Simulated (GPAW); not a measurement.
Runs of GPAW 26.7.0 on Nb. Symmetry: Im-3m, No. 229, cubic system. The conventional cell has a = 3.328 Å, b = 3.328 Å, c = 3.328 Å, α = 90.00°, β = 90.00°, γ = 90.00°. Nb (site symmetry m-3m) is surrounded by 8 Nb at 2.88 Å. 

```tsv
task	level	potentials or basis	cell	optimizer	fmax	max steps	convergence	eigensolver	gap on the mesh (eV)	pressure (GPa)	relaxed volume (Å³/atom)
relaxation of cell and atoms	revPBE	the program's PAW data sets (release 1.2.1) made for this functional, pw	relaxed	FIRE	0.02 eV/Å	100	density=1e-05 forces=0.0001	-	none	0.1	(c)
relaxation of cell and atoms	BLYP+D4	PAW data sets generated in the run's folder for this functional, pw	relaxed	FIRE	0.02 eV/Å	60	density=1e-05 forces=0.0001	davidson	none	-0.1	18.18
band structure	LDA	the program's PAW data sets (release 1.2.1) made for this functional, pw	as given	-	-	-	-	-	-	(b)	-
band structure	r2SCAN	GPAW PAW data sets (gpaw-data 1.2.1), pw	as given	-	-	-	-	-	-	-3.3	-
relaxation of cell and atoms	BLYP	PAW data sets generated in the run's folder for this functional, pw	relaxed	FIRE	0.05 eV/Å	100	density=1e-05 forces=0.0001	davidson	none	-0.3	18.82
relaxation of cell and atoms	LDA	the program's PAW data sets (release 1.2.1) made for this functional, pw	relaxed	BFGS	0.02 eV/Å	100	density=1e-05 forces=0.0001	-	none	0.1	17.08
band structure	RPBE	the program's PAW data sets (release 1.2.1) made for this functional, pw	as given	-	-	-	-	-	-	(a)	-
band structure	BLYP	PAW data sets generated in the run's folder for this functional, pw	as given	-	-	-	-	davidson	-	3.1	-
```

Alike in all rows: no spin polarisation; k mesh 11 × 11 × 11; cutoff (eV) 600; smearing fermi-dirac 0.05 eV.

Q: Estimate the missing entries.

A: (a) 0.3; (b) -12.4; (c) 18.35.

Caveats: the real-space grid changes only in steps as the cell moves (some runs); pairwise dispersion overbinds metals, which lowers pressure and volume (some runs); the PAW data sets were made with another functional, which shifts forces and pressure a little (some runs).

A k mesh can miss the band edges, and the runs leave out spin-orbit coupling on Nb.

A gap of «none» marks a metal or a gap under the smearing width.

Run times: 8 timed runs behind this took 17 to 68 s of wall time each (median 30 s), on one thread of Intel Xeon Platinum 8488C (Sapphire Rapids). Of these: BLYP band structure, 17 s; RPBE band structure, 21 s; LDA band structure, 23 s; revPBE cell relaxation, 36 s; r2SCAN band structure, 45 s; BLYP+D4 cell relaxation, 68 s. This isn't a like-for-like benchmark. The hosts were shared with other jobs, which can slow a run.
